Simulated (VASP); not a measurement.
# Nb2N (P-3m1) in VASP: further runs, part 2 of 2

VASP 6.6.1. Earlier steps stand in the parts before.

**4. Relaxation of cell and atoms, PBEsol, target pressure 2 GPa, at which the enthalpy is minimised**

File INCAR:

```
SYSTEM = Nb2N
PREC     = Accurate       ! precision mode
ENCUT    = 600            ! plane-wave cutoff, eV
EDIFF    = 1E-6           ! SCF threshold, eV
ISMEAR   = -1             ! smearing method
SIGMA    = 0.05           ! smearing width, eV
LREAL    = .False.        ! projectors in reciprocal space
LASPH    = .True.         ! aspherical terms in the spheres
NELM     = 80             ! most SCF steps
ALGO     = Fast           ! electronic algorithm
ISIF     = 3              ! what is computed and relaxed
LWAVE    = .False.        ! write WAVECAR
LCHARG   = .False.        ! write CHGCAR
GGA      = PS             ! functional
IBRION   = 2              ! ionic algorithm
NSW      = 40             ! ionic steps
EDIFFG   = -0.02          ! ionic threshold
PSTRESS  = 20
```

File KPOINTS:

```
regular mesh
0
Gamma
  10 10 6
  0 0 0
```

File POSCAR:

```
Nb2N
1.0
    3.1574200603      0.0000000000      0.0000000000
   -1.5787100301      2.7344059826      0.0000000000
    0.0000000000      0.0000000000      4.8566930000
Nb N
2 1
Direct
    0.3333333333      0.6666666667      0.7475800000
    0.6666666667      0.3333333333      0.2524200000
    0.0000000000      0.0000000000      0.5000000000
```

Potentials or basis: VASP PAW PBE potentials, release 64 (Nb_sv, N).

On the command line:

```bash
$ cat potpaw_PBE.64/Nb_sv/POTCAR potpaw_PBE.64/N/POTCAR > POTCAR
$ mpirun -np 1 vasp_std > vasp.out
```

Wall time 17 min (1 thread of AMD EPYC 7R43 (Zen 3), shared host); peak memory 0.19 GiB.

Results (log left out):

```
Free energy                                            : -33.3693 eV
Relaxed volume                                         : 13.32 Å³/atom
Relaxed cell                                           : a = 3.105 Å, b = 3.105 Å, c = 4.784 Å, α = 90.00°, β = 90.00°, γ = 120.00°
Space group after relaxing (to 0.05 Å)                 : P-3m1 (No. 164)
Energy change on relaxing (the enthalpy is what falls) : -20.4 meV/atom
Ionic steps                                            : 6
Pressure after relaxing                                : 1.8 GPa
Largest force after relaxing                           : 0.006 eV/Å
Band gap on the k mesh                                 : none (metal or under the smearing width)
```

Forces in eV/Å, atoms in the order of the input:
```
Nb   0.000  0.000 -0.006
Nb   0.000  0.000  0.006
N    0.000  0.000  0.000
```

Stress tensor (GPa, compression positive):
```
1.80 0.00 0.00
0.00 1.80 0.00
0.00 0.00 1.89
```

The path:
| step | energy change (eV) | largest force (eV/Å) | pressure (GPa) | volume (Å³) |
| --- | --- | --- | --- | --- |
| 1 | 0.0000 | 0.5060 | -10.74 | 41.93 |
| 2 | 0.5769 | 2.0742 | 46.30 | 35.54 |
| 3 | -0.0619 | 0.0063 | 1.01 | 40.04 |
| 4 | -0.0608 | 0.0464 | 2.08 | 39.93 |
| 5 | -0.0613 | 0.0318 | 1.82 | 39.97 |
| 6 | -0.0611 | 0.0060 | 1.83 | 39.95 |

Final structure:
```
Nb N
1.0
     3.10532    0.00000    0.00000
    -1.55266    2.68929    0.00000
     0.00000    0.00000    4.78387
Nb N
2 1
Direct
  0.33333 0.66667 0.74661
  0.66667 0.33333 0.25339
  0.00000 0.00000 0.50000
```

Levels at points of the mesh, in eV from the Fermi level:
```tsv
k point	band 12	band 13	band 14	band 15	band 16	band 17	band 18	band 19
(0.00, 0.00, 0.00)	-6.01	-3.24	-0.43	-0.35	-0.35	0.12	0.12	0.74
(0.50, 0.00, 0.00)	-5.91	-4.16	-2.02	-0.84	1.73	2.10	3.32	3.33
(0.00, 0.00, 0.50)	-6.17	-2.01	-1.78	-1.16	-1.16	1.88	1.88	2.01
(0.50, 0.00, 0.50)	-5.84	-3.03	-1.50	-1.24	0.40	0.80	2.61	2.99
```

Caveat: the cell is relaxed towards a set pressure, so the enthalpy falls and the energy may rise; the PAW data sets were made with another functional, which shifts forces and pressure a little.

**5. Relaxation of cell and atoms, PBEsol, target pressure 5 GPa, at which the enthalpy is minimised**

INCAR: that of step 4 with these lines changed.

```diff
@@ -17,2 +17,2 @@
 EDIFFG   = -0.02          ! ionic threshold
-PSTRESS  = 20
+PSTRESS  = 50
```

KPOINTS is that of step 4.

POSCAR is that of step 4.

Potentials or basis: VASP PAW PBE potentials, release 64 (Nb_sv, N).

On the command line:

```bash
$ cat potpaw_PBE.64/Nb_sv/POTCAR potpaw_PBE.64/N/POTCAR > POTCAR
$ mpirun -np 1 vasp_std > vasp.out
```

OUTCAR:

```text
SYSTEM = Nb2N
   PREC = Accurate
   ENCUT = 600
   EDIFF = 1E-6
   ISMEAR = -1
   LREAL = .False.
   LASPH = .True.
   NELM = 80
   ISIF = 3
   GGA = PS
   IBRION = 2
   NSW = 40
   EDIFFG = -0.02
   PSTRESS = 50

 ion  position               nearest neighbor table
   1  0.333  0.667  0.748-   3 2.18   3 2.18   3 2.18   2 3.02   2 3.02   2 3.02
   2  0.667  0.333  0.252-   3 2.18   3 2.18   3 2.18   1 3.02   1 3.02   1 3.02
   3  0.000  0.000  0.500-   1 2.18   2 2.18   1 2.18   2 2.18   2 2.18   1 2.18

  LATTYP: Found a hexagonal cell.
 ALAT       =     3.1574200603
 C/A-ratio  =     1.5381839943

  Lattice vectors:

 A1 = (   3.1574200603,   0.0000000000,   0.0000000000)
 A2 = (  -1.5787100301,   2.7344059826,   0.0000000000)
 A3 = (   0.0000000000,   0.0000000000,   4.8566930000)

[... 495 lines left out ...]
  ext. energy  EPLUGINS =         0.00000000
  ---------------------------------------------------
  free energy    TOTEN  =       -33.35923316 eV

  energy without entropy =      -33.34915468  energy(sigma->0) =      -33.35419392

 E-fermi :  12.4320     XC(G=0): -13.0731

 val. band max:       12.4152327991   @ k =   0.3000   0.3000   0.5000
 cond. band min:      12.4455102892   @ k =   0.2000   0.1000   0.0000
 fundamental gap:      0.0302774901
 Fermi energy:        12.4320029002

 k-point     1 :       0.0000    0.0000    0.0000
  band No.  band energies     occupation
      1     -42.9089      2.00000
      2     -42.6922      2.00000
      3     -19.6783      2.00000
      4     -18.6754      2.00000
      5     -18.6754      2.00000
      6     -18.5077      2.00000
[... 505 lines left out ...]
      6     -18.9232      2.00000
[... 11 lines left out ...]
     18      15.3492      0.00000
     19      15.6882      0.00000

 [... further k-points ...]

------------------------ aborting loop because EDIFF is reached ----------------------------------------

  FORCE on cell =-STRESS in cart. coord.  units (eV):
  Direction    XX          YY          ZZ          XY          YZ          ZX
  --------------------------------------------------------------------------------------
  -------------------------------------------------------------------------------------
  Total        1.2338547      1.2338547      1.2687383      0.0000000      0.0000000     -0.0000000
  in kB       50.0721604     50.0721604     51.4878044      0.0000000      0.0000000     -0.0000000
  external PRESSURE =       0.5440417 kB  Pullay stress =      50.0000000 kB
[... 22 lines left out ...]
  energy  without entropy=      -33.3491546790  energy(sigma->0) =      -33.35419392

  enthalpy is  TOTEN    =       -32.1271566130 eV   P V=        1.2320765463

 reached required accuracy - stopping structural energy minimisation
```

It took 29 min on 1 thread of AMD EPYC 7R43 (Zen 3), shared host; peak memory 0.19 GiB.

Results:

```yaml
Free_energy: -33.3592 eV
Relaxed_volume: 13.16 Å³/atom
Relaxed_cell: a = 3.093 Å, b = 3.093 Å, c = 4.765 Å, α = 90.00°, β = 90.00°, γ = 120.00°
Space_group_after_relaxing_to_0.05_Å: P-3m1 (No. 164)
Energy_change_on_relaxing_the_enthalpy_is_what_falls: -17.0 meV/atom
Ionic_steps: 9
Pressure_after_relaxing: 5.1 GPa
Band_gap_on_the_k_mesh: none (metal or under the smearing width)
```

Stress tensor (GPa, compression positive):
```
5.01 0.00 0.00
0.00 5.01 0.00
0.00 0.00 5.15
```

Step by step:
| step | energy change (eV) | largest force (eV/Å) | pressure (GPa) | volume (Å³) |
| --- | --- | --- | --- | --- |
| 1 | 0.0000 | 0.5060 | -10.74 | 41.93 |
| 2 | 1.0675 | 2.7165 | 66.25 | 34.14 |
| 3 | -0.0561 | 0.0709 | 3.50 | 39.67 |
| 4 | -0.0520 | 0.1251 | 4.99 | 39.53 |
| 5 | -0.0534 | 0.1081 | 4.66 | 39.57 |
| 6 | -0.0522 | 0.0175 | 4.72 | 39.52 |
| 7 | -0.0523 | 0.0079 | 4.73 | 39.52 |
| 8 | -0.0488 | 0.0230 | 5.55 | 39.41 |
| 9 | -0.0511 | 0.0007 | 5.05 | 39.48 |

Final structure:
```yaml
crystal:
  lattice:
    - [3.09293, 0.00000, 0.00000]
    - [-1.54647, 2.67856, 0.00000]
    - [0.00000, 0.00000, 4.76548]
  atoms:
    - { symbol: Nb, position: [0.33333, 0.66667, 0.74732] }
    - { symbol: Nb, position: [0.66667, 0.33333, 0.25268] }
    - { symbol: N, position: [0.00000, 0.00000, 0.50000] }
```

Levels at points of the mesh, in eV from the Fermi level:
```tsv
k point	band 13	band 14	band 15	band 16	band 17	band 18
(0.00, 0.00, 0.00)	-3.23	-0.46	-0.35	-0.35	0.11	0.11
(0.50, 0.00, 0.00)	-4.22	-2.04	-0.83	1.77	2.11	3.39
(0.00, 0.00, 0.50)	-2.07	-1.77	-1.17	-1.17	1.92	1.92
(0.50, 0.00, 0.50)	-3.07	-1.51	-1.24	0.36	0.79	2.67
```

Caveat: the cell is relaxed towards a set pressure, so the enthalpy falls and the energy may rise; the PAW data sets were made with another functional, which shifts forces and pressure a little.

**6. Relaxation of cell and atoms, PBEsol**

INCAR: that of step 5 with these lines changed.

```diff
@@ -17,2 +17,2 @@
 EDIFFG   = -0.02          ! ionic threshold
-PSTRESS  = 50
+PSTRESS  = 0
```

KPOINTS is that of step 5.

POSCAR is that of step 5.

Potentials or basis: VASP PAW PBE potentials, release 64 (Nb_sv, N).

On the command line:

```bash
$ cat potpaw_PBE.64/Nb_sv/POTCAR potpaw_PBE.64/N/POTCAR > POTCAR
$ mpirun -np 1 vasp_std > vasp.out
```

Run time: 16 min. Hardware: 1 thread of AMD EPYC 7R43 (Zen 3), shared host; peak memory 0.19 GiB.

It converged, with:

```yaml
Free_energy: -33.3709 eV
Relaxed_volume: 13.42 Å³/atom
Relaxed_cell: a = 3.113 Å, b = 3.113 Å, c = 4.796 Å, α = 90.00°, β = 90.00°, γ = 120.00°
Space_group_after_relaxing_to_0.05_Å: P-3m1 (No. 164)
Energy_gained_by_relaxing: 20.9 meV/atom
Ionic_steps: 6
Pressure_after_relaxing: -0.1 GPa
Band_gap_on_the_k_mesh: none (metal or under the smearing width)
```

Forces on the atoms (eV/Å):
```
Nb   0.000  0.000 -0.002
Nb   0.000  0.000  0.002
N    0.000  0.000  0.000
```

The path:
| step | energy change (eV) | largest force (eV/Å) | pressure (GPa) | volume (Å³) |
| --- | --- | --- | --- | --- |
| 1 | 0.0000 | 0.5060 | -10.74 | 41.93 |
| 2 | 0.3353 | 1.6894 | 34.65 | 36.50 |
| 3 | -0.0626 | 0.0429 | -0.66 | 40.30 |
| 4 | -0.0627 | 0.0084 | 0.12 | 40.22 |
| 5 | -0.0627 | 0.0215 | -0.10 | 40.25 |
| 6 | -0.0627 | 0.0022 | -0.12 | 40.26 |

Final structure:
```
CELL_PARAMETERS angstrom
3.11323 0.00000 0.00000
-1.55661 2.69614 0.00000
0.00000 0.00000 4.79640
ATOMIC_POSITIONS crystal
Nb 0.33333 0.66667 0.74609
Nb 0.66667 0.33333 0.25391
N 0.00000 0.00000 0.50000
```

Levels at points of the mesh, in eV from the Fermi level:
```
           k point  band 12  band 13  band 14  band 15  band 16  band 17  band 18  band 19
(0.00, 0.00, 0.00)    -5.99    -3.25    -0.42    -0.36    -0.36     0.12     0.12     0.75
(0.50, 0.00, 0.00)    -5.88    -4.11    -2.01    -0.85     1.71     2.09     3.28     3.29
(0.00, 0.00, 0.50)    -6.15    -1.97    -1.79    -1.15    -1.15     1.85     1.85     2.00
(0.50, 0.00, 0.50)    -5.82    -3.01    -1.50    -1.24     0.42     0.81     2.57     2.95
```

Caveat: the PAW data sets were made with another functional, which shifts forces and pressure a little.

**7. Summary**

```tsv
task	level	potentials or basis	cell	k mesh	cutoff (eV)	smearing	target pressure	mesh quality	gap on the mesh (eV)	pressure (GPa)	largest force (eV/Å)
single point	PBE	VASP PAW PBE potentials, release 64 (Nb_sv_GW, N_GW)	as given	5 × 5 × 3	500	gaussian 0.02 eV	-	coarse	none	-4.7	0.59
single point	PBE	VASP PAW PBE potentials, release 64 (Nb_sv_GW, N_GW)	as given	5 × 5 × 3	450	gaussian 0.02 eV	-	coarse	none	-	0.59
relaxation of cell and atoms	PBEsol	VASP PAW PBE potentials, release 64 (Nb_sv, N)	relaxed to 2 GPa	10 × 10 × 6	600	fermi-dirac 0.05 eV	2 GPa	not flagged	none	1.8	0.01
relaxation of cell and atoms	PBEsol	VASP PAW PBE potentials, release 64 (Nb_sv, N)	relaxed to 5 GPa	10 × 10 × 6	600	fermi-dirac 0.05 eV	5 GPa	not flagged	none	5.1	-
relaxation of cell and atoms	PBEsol	VASP PAW PBE potentials, release 64 (Nb_sv, N)	relaxed	10 × 10 × 6	600	fermi-dirac 0.05 eV	-	not flagged	none	-0.1	-
```

Alike in all rows: no spin polarisation.

Caveats: some runs use coarse meshes; the PAW data sets were made with another functional, which shifts forces and pressure a little (some runs); the cutoff is under 1.25 times the usual one of these potentials, so pressure, stress and relaxed cells hold a basis-set (Pulay) error (some runs); the cell is relaxed towards a set pressure, so the enthalpy falls and the energy may rise (some runs).

Absolute energies hang on the potentials; compare differences alone.
